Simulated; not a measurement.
## Time and memory for Ti5Ge3

```yaml
crystal:
  lattice:
    - [7.5495880117, 0.0, 0.0]
    - [-3.7747940058, 6.5381350062, 0.0]
    - [0.0, 0.0, 5.19891579]
  atoms:
    - { symbol: Ti, position: [0.0, 0.74915835, 0.75] }
    - { symbol: Ti, position: [0.25084165, 0.25084165, 0.75] }
    - { symbol: Ti, position: [0.0, 0.25084165, 0.25] }
    - { symbol: Ti, position: [0.3333333333, 0.6666666667, 0.5] }
    - { symbol: Ti, position: [0.74915835, 0.0, 0.75] }
    - { symbol: Ti, position: [0.74915835, 0.74915835, 0.25] }
    - { symbol: Ti, position: [0.3333333333, 0.6666666667, 0.0] }
    - { symbol: Ti, position: [0.25084165, 0.0, 0.25] }
    - { symbol: Ti, position: [0.6666666667, 0.3333333333, 0.5] }
    - { symbol: Ti, position: [0.6666666667, 0.3333333333, 0.0] }
    - { symbol: Ge, position: [0.61068545, 0.61068545, 0.75] }
    - { symbol: Ge, position: [0.38931455, 0.0, 0.75] }
    - { symbol: Ge, position: [0.0, 0.61068545, 0.25] }
    - { symbol: Ge, position: [0.61068545, 0.0, 0.25] }
    - { symbol: Ge, position: [0.0, 0.38931455, 0.75] }
    - { symbol: Ge, position: [0.38931455, 0.38931455, 0.25] }
kpoints:
  mp_grid: { grid: [5, 5, 7] }
scf:
  occupations: { method: fermi_dirac, width: 0.05 }
hamiltonian:
  xc: pbe
  pseudopotentials: { kind: paw, frozen_core: stored }
output:
  forces: true
  stress: true
  populations: true
  efg: { quadrupole_moments_barn: { Ti: 0.247, Ge: -0.196 } }
```

```sh
dft run input.yaml --threads 1 --pin off --max-ram 3072MiB --backend cpu --events-out ev --progress --plain --runs-dir out
```

It runs on 1 thread of Intel Xeon Platinum 8488C (Sapphire Rapids) (x86_64; 8 cores open to the job, memory cap 3.0 GiB, no GPU), a shared host with a load of 0.4 a core.

(1) How much time and memory should be set aside?

## Answers

(1) About 38 s of wall time (37 s of CPU time) and 0.89 GiB. The run holds 204 valence electrons in 123 bands, about 5057 plane waves a k-point and 20 irreducible k-points, and took 8 SCF iterations. Times on a shared host vary by tens of per cent.
